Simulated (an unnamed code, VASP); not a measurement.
# AlH3: VASP beside the unnamed code

Contents of POSCAR:

```
AlH3
1.0
    0.0000000000      4.4893505500      4.4893505500
    4.4893505500      0.0000000000      4.4893505500
    4.4893505500      4.4893505500      0.0000000000
Al H
4 12
Direct
    0.1250000000      0.6250000000      0.6250000000
    0.6250000000      0.1250000000      0.6250000000
    0.6250000000      0.6250000000      0.1250000000
    0.6250000000      0.6250000000      0.6250000000
    0.3050904100      0.3050904100      0.6949095900
    0.6949095900      0.6949095900      0.3050904100
    0.3050904100      0.6949095900      0.3050904100
    0.6949095900      0.3050904100      0.6949095900
    0.6949095900      0.3050904100      0.3050904100
    0.3050904100      0.6949095900      0.6949095900
    0.9449095900      0.9449095900      0.5550904100
    0.5550904100      0.5550904100      0.9449095900
    0.9449095900      0.5550904100      0.9449095900
    0.5550904100      0.9449095900      0.5550904100
    0.5550904100      0.9449095900      0.9449095900
    0.9449095900      0.5550904100      0.5550904100
```

File INCAR.step1:

```
SYSTEM = AlH3
PREC     = Accurate       ! precision mode
ENCUT    = 520            ! plane-wave cutoff, eV
ISMEAR   = -1             ! smearing method
SIGMA    = 0.02           ! smearing width, eV
LREAL    = Auto         
LASPH    = .TRUE.         ! aspherical terms in the spheres
NELM     = 80             ! most SCF steps
NBANDS   = 26             ! bands
GGA      = PE             ! functional
ALGO     = Normal         ! electronic algorithm
EDIFF    = 1E-4           ! SCF threshold, eV
LWAVE    = .TRUE.         ! write WAVECAR
LCHARG   = .FALSE.        ! write CHGCAR
```

File INCAR.step2:

```
SYSTEM = AlH3
PREC     = Accurate       ! precision mode
ENCUT    = 520            ! plane-wave cutoff, eV
EDIFF    = 1E-8           ! SCF threshold, eV
ISMEAR   = -1             ! smearing method
SIGMA    = 0.02           ! smearing width, eV
LREAL    = Auto         
LASPH    = .TRUE.         ! aspherical terms in the spheres
NELM     = 80             ! most SCF steps
ALGO     = Normal         ! electronic algorithm
ISIF     = 2              ! what is computed and relaxed
LWAVE    = .FALSE.        ! write WAVECAR
LCHARG   = .FALSE.        ! write CHGCAR
METAGGA  = R2SCAN         ! meta-GGA
LMIXTAU  = .TRUE.       
LEFG     = .TRUE.       
NBANDS   = 26             ! bands
ISTART   = 1
```

Contents of KPOINTS:

```
Automatic mesh
0
G
  6 6 6
  0 0 0
```

Input for the unnamed code:

```yaml
crystal:
  lattice:
    - [0.0, 4.48935055, 4.48935055]
    - [4.48935055, 0.0, 4.48935055]
    - [4.48935055, 4.48935055, 0.0]
  atoms:
    - { symbol: Al, position: [0.125, 0.625, 0.625] }
    - { symbol: Al, position: [0.625, 0.125, 0.625] }
    - { symbol: Al, position: [0.625, 0.625, 0.125] }
    - { symbol: Al, position: [0.625, 0.625, 0.625] }
    - { symbol: H, position: [0.30509041, 0.30509041, 0.69490959] }
    - { symbol: H, position: [0.69490959, 0.69490959, 0.30509041] }
    - { symbol: H, position: [0.30509041, 0.69490959, 0.30509041] }
    - { symbol: H, position: [0.69490959, 0.30509041, 0.69490959] }
    - { symbol: H, position: [0.69490959, 0.30509041, 0.30509041] }
    - { symbol: H, position: [0.30509041, 0.69490959, 0.69490959] }
    - { symbol: H, position: [0.94490959, 0.94490959, 0.55509041] }
    - { symbol: H, position: [0.55509041, 0.55509041, 0.94490959] }
    - { symbol: H, position: [0.94490959, 0.55509041, 0.94490959] }
    - { symbol: H, position: [0.55509041, 0.94490959, 0.55509041] }
    - { symbol: H, position: [0.55509041, 0.94490959, 0.94490959] }
    - { symbol: H, position: [0.94490959, 0.55509041, 0.55509041] }
kpoints:
  mp_grid: { grid: [6, 6, 6] }
scf:
  occupations: { method: fermi_dirac, width: 0.02 }
hamiltonian:
  xc: r2scan
  pseudopotentials: { kind: paw }
output:
  forces: true
  stress: true
  populations: true
  efg:
    quadrupole_moments_barn: { Al: 0.1466, H: 0.00285783 }
    contact_densities: true
```

Alike in both runs: task electric field gradients; functional r2SCAN; k mesh 6 × 6 × 6; occupations fermi-dirac, width 0.02 eV; no spin polarisation.

|  | VASP | unnamed code |
| --- | --- | --- |
| version | VASP 6.6.1 | unnamed code |
| potentials or method | VASP PAW PBE potentials, release 64 (Al, H) | plane-wave PAW, scalar-relativistic |
| plane-wave cutoff (eV) | 520 | 500 |
| valence electrons in the cell | 24 | 24 |

|  | VASP | unnamed code | unnamed code less VASP |
| --- | --- | --- | --- |
| gap on the k mesh at the Fermi level (eV) | 3.86 | 3.86 | 0.000 |
| pressure (GPa) | -0.1 | 0.2 | +0.32 |
| rms of the force components (eV/Å) | 0.008 | 0.005 | -0.0025 |
| Vzz of the field gradient on the site that differs most (V/Å²) | 0.9 | 1.0 | +0.17 |

Atom by atom the forces differ by 0.003 eV/Å (rms over components).

Caveats: the PAW data sets were made with another functional, which shifts forces and pressure a little (VASP). r2SCAN opens gaps a little over a GGA but as a rule still falls short of measured ones. A k mesh can miss the band edges.

Time and hardware:

|  | VASP | unnamed code |
| --- | --- | --- |
| wall time | not given | 15 s |
| run on | 1 core | 1 thread |
| processor | Intel Xeon 6975P-C (Granite Rapids) | Arm Neoverse V1 |
| launch command | `mpirun -np 1 vasp_std > vasp.out` | `dft run input.yaml --threads 1 --pin off --max-ram 2560MiB --backend cpu --events-out ev --progress --plain --runs-dir out` |

Each run was timed once on a host shared with other jobs, which can slow it. A run may also have computed things that aren't shown. The unnamed code was a development build.
